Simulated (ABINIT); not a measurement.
Runs of ABINIT 10.8.3 (patched build) on SnS. It takes space group F-43m (No. 216, cubic). Conventional cell: a = 6.530 Å, b = 6.530 Å, c = 6.530 Å, α = 90.00°, β = 90.00°, γ = 90.00°. Sn (site symmetry -43m) has 4 S at 2.83 Å as nearest neighbours. S (site symmetry -43m) is surrounded by 4 Sn at 2.83 Å. Measurements of this composition are mostly on another form, of space group No. 62.

```csv
level,gap on the mesh (eV),pressure (GPa)
PBEsol,0.32,(b)
r2SCAN,0.46,(c)
SCAN,0.46,(a)
AM05,0.42,-1.4
TB-mBJ,1.15,-
LDA,0.29,-3.1
BLYP,0.47,1.8
```

Alike in all rows: task band structure; potentials or basis JTH PAW PBE v2.0; no spin polarisation; cell as given; k mesh 7 × 7 × 7; cutoff (eV) 707; smearing fermi-dirac 0.05 eV.

Problem. Estimate the missing entries.

Solution. (a) -1.1; (b) -2.0; (c) -0.9.

Caveats: the PAW data sets were made with another functional, which shifts forces and pressure a little; spin-orbit coupling is left out, which moves the levels of the heavy elements; the mesh misses the band edges, which the band path finds closer together; the constant c of TB-mBJ comes from the pseudo density here, which moves gaps by up to 0.3 eV between sets of potentials (some runs).

A k mesh can miss the band edges, and the runs leave out spin-orbit coupling on Sn.

Wall times with 2 atoms in the input: LDA band structure, 2.6 min; PBEsol band structure, 2.7 min; AM05 band structure, 2.8 min; BLYP band structure, 2.8 min; SCAN band structure, 9.1 min; r2SCAN band structure, 9.6 min; TB-mBJ band structure, 14 min. They ran on one thread of Arm Neoverse V1. This isn't a like-for-like benchmark. The hosts were shared with other jobs, which can slow a run.
